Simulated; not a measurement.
# AgI: convergence with n extra bands

Input of the first run (n extra bands 1); the others differ in this setting and in those tied to it:

input.yaml

```yaml
crystal:
  lattice:
    - [0.0, 3.2365, 3.2365]
    - [3.2365, 0.0, 3.2365]
    - [3.2365, 3.2365, 0.0]
  atoms:
    - { symbol: I, position: [0.75044, 0.750217, 0.750107] }
    - { symbol: Ag, position: [0.000136, -0.004627, 0.001277] }
kpoints:
  mp_grid: { grid: [4, 4, 4] }
scf:
  occupations: { method: fermi_dirac, width: 0.05 }
  n_extra_bands: 1
hamiltonian:
  xc: pbe
  pseudopotentials: { kind: all_electron, lapw: { basis_error: 0.001 } }
output:
  forces: true
  stress: true
  eigenvalues: true
```

Potentials or basis: all-electron LAPW, scalar-relativistic.

Run with:

```bash
$ dft run input.yaml --threads 1 --pin off --max-ram 3072MiB --backend cpu --events-out ev --progress --plain --runs-dir out
```

The cell isn't the ideal one: atoms moved at random, drawn with an rms of 0.02 Å.

Hardware: 1 thread of Intel(R) Xeon(R) Processor @ 2.50GHz (Skylake/Cascade Lake) (shared host).

```tsv
n extra bands	energy less the tightest run, at zero smearing (meV/atom)	SCF cycles	CPU time (s)	peak memory (GiB)
1	0.00	7	22	0.34
2	0.00	7	27	0.35
4	0.00	7	23	0.35
8	0.00	7	25	0.36
16	0.00	7	38	0.37
32	0.00	7	45	0.41
```

Against the tightest run, the energy stays within 1 meV/atom from 1 on. The tightest run that finished is the yardstick and may itself not be fully converged.

Caveat, for the tightest run too: the k mesh is coarse (spacing up to 0.42 Å⁻¹), so the values aren't converged; spin-orbit coupling is left out, which moves the levels of the heavy elements.
